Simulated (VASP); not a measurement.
# LuH2: single point with revPBE

LuH2:

```
Lu H
1.0
     0.00000    2.52735    2.52735
     2.52735    0.00000    2.52735
     2.52735    2.52735    0.00000
Lu H
1 2
Direct
  0.00000 0.00000 0.00000
  0.25000 0.25000 0.25000
  0.75000 0.75000 0.75000
```

```json
{
 "Program": "VASP 6.6.1",
 "Task": "single point",
 "Functional": "revPBE",
 "Potentials or basis": "VASP PAW PBE potentials, release 64 (Lu, H)",
 "Cutoff": "520 eV",
 "k mesh": "6 × 6 × 6",
 "Occupations": "fermi-dirac, width 0.15 eV",
 "Spin": "no spin polarisation",
 "Dipole correction": "no",
 "Further INCAR settings": "ALGO = Normal; EDIFF = 1e-07; NBANDS = 20"
}
```

```yaml
Pressure: 0.2 GPa
Band_gap_on_the_k_mesh: none (metal or under the smearing width)
```

Levels at points of the mesh, in eV from the Fermi level:
```csv
k point,band 9,band 10,band 11,band 12,band 13,band 14,band 15,band 16,band 17,band 18
"(0.00, 0.00, 0.00)",-5.08,-5.01,-5.01,-5.01,-0.80,1.36,1.36,1.36,4.13,4.13
"(0.50, 0.00, 0.00)",-5.06,-5.03,-5.03,-5.01,-4.10,1.42,1.42,4.69,5.62,5.62
"(0.50, 0.50, 0.00)",-5.07,-5.04,-5.04,-5.04,-4.18,-2.35,5.81,5.90,5.90,6.38
```

Run time: 8.7 s on 1 thread of Intel(R) Xeon(R) 6975P-C (Granite Rapids) (shared host), peak memory 0.16 GiB.

Caveat: the PAW data sets were made with another functional, which shifts forces and pressure a little. The run has no spin-orbit coupling, so splittings on Lu are missing.
